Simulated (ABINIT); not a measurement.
The system is P2W.

```
W P
1.0
     4.25000   -1.58400    0.00000
     4.25000    1.58400    0.00000
    -3.66134    0.00000    6.50659
W P
2 4
Cartesian
  -1.2420 0.0000 4.5969
  6.0807 0.0000 1.9097
  1.2017 0.0000 3.9248
  3.6370 0.0000 2.5818
  3.7539 0.0000 6.3498
  1.0848 0.0000 0.1568
```

```yaml
Program: ABINIT 10.8.3 (patched build)
Task: relaxation of cell and atoms
Functional: LDA
Potentials_or_basis: JTH PAW LDA v2.0
Cutoff: 544 eV
k_mesh: 6 × 6 × 3
Occupations: fermi-dirac, width 0.05 eV
Spin: no spin polarisation
```

At the start: pressure -5.3 GPa; volume 14.60 Å³/atom.

**Question.** Where does the relaxation end?

**Answer.** Over 8 steps the energy falls by 6.8 meV/atom and the volume is 14.24 Å³/atom (-2.5 %); space group C2/m (No. 12, to 0.05 Å).

Step by step:
| step | energy change (eV) | largest force (eV/Å) | pressure (GPa) | volume (Å³) |
| --- | --- | --- | --- | --- |
| 1 | 0.0000 | 0.1675 | -5.32 | 87.60 |
| 2 | -0.0330 | 0.1476 | -1.85 | 86.19 |
| 3 | -0.0382 | 0.1474 | 0.08 | 85.42 |
| 4 | -0.0388 | 0.1284 | 0.16 | 85.38 |
| 5 | -0.0402 | 0.0731 | 0.12 | 85.34 |
| 6 | -0.0404 | 0.0735 | 0.05 | 85.36 |
| 7 | -0.0409 | 0.0376 | -0.09 | 85.42 |
| 8 | -0.0410 | 0.0146 | -0.05 | 85.41 |

Final structure:
```cif
data_structure
_symmetry_space_group_name_H-M 'P 1'
_symmetry_Int_Tables_number 1
_cell_length_a 4.4941
_cell_length_b 4.4941
_cell_length_c 7.4078
_cell_angle_alpha 117.212
_cell_angle_beta 117.212
_cell_angle_gamma 40.847
_cell_volume 85.41
loop_
_atom_site_label
_atom_site_type_symbol
_atom_site_fract_x
_atom_site_fract_y
_atom_site_fract_z
_atom_site_occupancy
W1 W 0.15756 0.15756 0.70615 1
W2 W 0.84244 0.84244 0.29385 1
P1 P 0.39873 0.39873 0.60040 1
P2 P 0.60127 0.60127 0.39960 1
P3 P 0.86137 0.86137 0.97514 1
P4 P 0.13863 0.13863 0.02486 1
```

Run time: the LDA cell relaxation behind this (6 atoms in its input) took 5.2 min (wall time) on 4 MPI ranks of Arm Neoverse V2. Launch command: `mpirun --bind-to none -np 4 abinit run.abi > log 2>&1`. The host was shared, so the time is rough.
